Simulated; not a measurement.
## Two inputs for NaB3H8

Cell: a Materials Project structure (computed, not necessarily an observed phase), taken as it stands.

Space group Pmn2_1 (No. 31); a = 8.1508, b = 5.7501, c = 4.6848 Å.

| site | Wyckoff | site symmetry | x | y | z |
| --- | --- | --- | --- | --- | --- |
| Na | 2a | m.. | 0.5000 | 0.5491 | 0.5901 |
| B3 | 4b | 1 | 0.3909 | 0.2572 | 0.0958 |
| B7 | 2a | m.. | 0.5000 | 0.9999 | 0.1933 |
| H9 | 4b | 1 | 0.3350 | 0.2860 | 0.8589 |
| H13 | 4b | 1 | 0.3291 | 0.3801 | 0.2768 |
| H17 | 4b | 1 | 0.3301 | 0.0598 | 0.1597 |
| H21 | 2a | m.. | 0.5000 | 0.9520 | 0.4449 |
| H23 | 2a | m.. | 0.5000 | 0.8343 | 0.0329 |

One atom of each set is listed.

Reference run. All values are calculated (DFT, PBE, plane waves and PAW, scalar-relativistic, 420 eV cutoff, Γ-centred 4×5×7 k-points, Fermi–Dirac smearing 0.05 eV), not measured.

Question: The input is changed as follows: `basis.ecutwfc`: not typed → 22.0 Ry; `scf.n_extra_bands`: not typed → 16; `kpoints.mp_grid.grid`: [4, 5, 7] → [2, 2, 4]. What happens to V_zz (10²¹ V/m²) and η?

Answer: 

| site | V_zz reference | η reference | V_zz changed | η changed |
| --- | --- | --- | --- | --- |
| Na | -0.24 | 0.54 | -0.23 | 0.60 |
| B3 | 1.03 | 0.33 | 0.99 | 0.31 |
| B7 | 1.88 | 0.71 | 1.80 | 0.70 |
| H9 | 1.87 | 0.03 | 1.91 | 0.03 |
| H13 | 1.88 | 0.08 | 1.93 | 0.08 |
| H17 | 1.14 | 0.89 | 1.19 | 0.88 |
| H21 | 1.88 | 0.03 | 1.92 | 0.02 |
| H23 | 1.93 | 0.01 | 1.99 | 0.01 |

The largest change of V_zz is on B7, from 1.88 to 1.80. In per cent, |V_zz| changes by -4 to -3 on B, +2 to +4 on H (all sites that start above 0.5). SCF iterations: 6 and 7. New warnings: cutoff below recommended. In the changed run the cutoff of 299 eV lies below the one recommended for these PAW files and the k-mesh is coarser than the standard one, yet the gradients stay close to the reference.

Timing: of two timed runs behind this (inputs of 24 atoms), the shorter needed 9.2 s of wall time and the longer 51 s, on one thread of Arm Neoverse V1. Launch command: `dft run input.yaml --threads 1 --pin off --max-ram 2560MiB --backend cpu --events-out ev --progress --plain --runs-dir out`. The hosts were shared, and the program was a development build.
